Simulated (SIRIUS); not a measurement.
**MnO under changes of volume**

One of the cells (10.999 Å³/atom); the others are scaled copies at fixed shape and fractional positions:

```
Mn O
1.0
     0.00000    2.22391    2.22391
     2.22391    0.00000    2.22391
     2.22391    2.22391    0.00000
Mn O
1 1
Direct
  0.00000 0.00000 0.00000
  0.50000 0.50000 0.50000
```

The cell is a database's computed one.

- Program: SIRIUS 7.12.0
- Functional: PBEsol
- Potentials or basis: PseudoDojo 0.4.1 PBEsol standard (scalar relativistic)
- Cutoff: 1307 eV
- Density cutoff: 5227 eV
- k mesh: 10 × 10 × 10
- Occupations: fermi-dirac, width 0.05 eV
- Spin: collinear spin, ferromagnetic start
- Starting moments: [4.0, 0.0] μB

```csv
volume (Å³/atom),energy over the lowest point (meV/atom),pressure (GPa),moment (μB per cell)
10.339,0.00,-0.9,4.61
10.559,2.66,-2.8,4.69
10.779,6.97,-4.4,4.77
10.999,14.15,-6.8,4.80
11.219,25.12,-9.1,4.82
11.439,38.73,-10.8,4.86
11.659,?,?,?
```

Question: What does the run at 11.659 Å³/atom give?

Answer: Energy over the lowest point 54.22 meV/atom; pressure -12.2 GPa; moment 4.91 μB per cell.

Worked out: A Birch-Murnaghan fit of order 3 (a polynomial in V^(-2/3)) to the other rows has no minimum within the range. It gives 56.54 meV/atom at 11.659 Å³/atom, against the run's 54.22, and -dE/dV = -14.3 GPa, against -12.2. A parabola through the other rows of the moment, of slope -0.0331 μB per Å³/atom there, extrapolates to 4.85 μB, against the run's 4.91.

Energies are extrapolated to zero smearing.

Caveats: a cell with one magnetic atom can't hold antiferromagnetic order, which such compounds often take.

Run times: 7 timed runs behind this (PBEsol single point; inputs of 2 atoms) took 29 to 39 s of wall time each (median 36 s), on 4 threads of Intel Xeon Platinum 8488C (Sapphire Rapids). The hosts were shared, so the times are rough.
